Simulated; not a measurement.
The calculation used an electronic-structure code, DFT PBE, scalar-relativistic, plane waves, PAW. Settings: cutoff 420 eV, Γ-centred meshes spaced at most about 0.3 Å⁻¹, and about 0.25 Å⁻¹ or finer for metals (2π included), Gaussian smearing. No spin polarisation.

These are static total energies at zero pressure.

Two relaxed structures of Al₂Cu:

A. Space group Cmcm (No. 63), orthorhombic, a = 8.282 Å, b = 4.676 Å, c = 4.575 Å. Around Al lie 5 Cu at 2.64–2.81 Å and 7 Al at 2.67–2.88 Å; Cu has 10 Al at 2.64–2.81 Å and 2 Cu at 2.81 Å.

B. Space group P-6m2 (No. 187), hexagonal, a = 2.795 Å, c = 13.050 Å. Al on a site of symmetry -6m2 is surrounded by 12 Al at 2.80–2.91 Å; around Al on a second site of symmetry -6m2 lie 6 Cu at 2.59 Å and 6 Al at 2.80 Å; around Al on a site of symmetry 3m lie 3 Cu at 2.63 Å and 9 Al at 2.80–2.91 Å; around Cu lie 6 Al at 2.59–2.63 Å and 6 Cu at 2.80 Å.

Problem. Which placement of the atoms is lower in energy, and by how much?

Solution. B is lower, by 24 meV/atom. The two share one framework of sites and differ in which element sits where. A has Al and Cu ordered on hcp sites, space group Cmcm (No. 63), 14.8 Å³/atom and no gap on its mesh; B has Al and Cu ordered on hcp sites, space group P-6m2 (No. 187), 14.7 Å³/atom and no gap. Counting all near atoms (those within 1.25 times the shortest distance at each site), A and B both have Al 12, Cu 12. Both come from invented guesses. The lowest form computed isn't among them: it has the fluorite type, space group Fm-3m (No. 225), 16.1 Å³/atom, is reached from a Materials Project cell (its symmetry changed) and lies 131 meV/atom below the best shown.

For metals, differences of a few meV/atom aren't resolved. Cells relaxed within their symmetry can be saddle points.
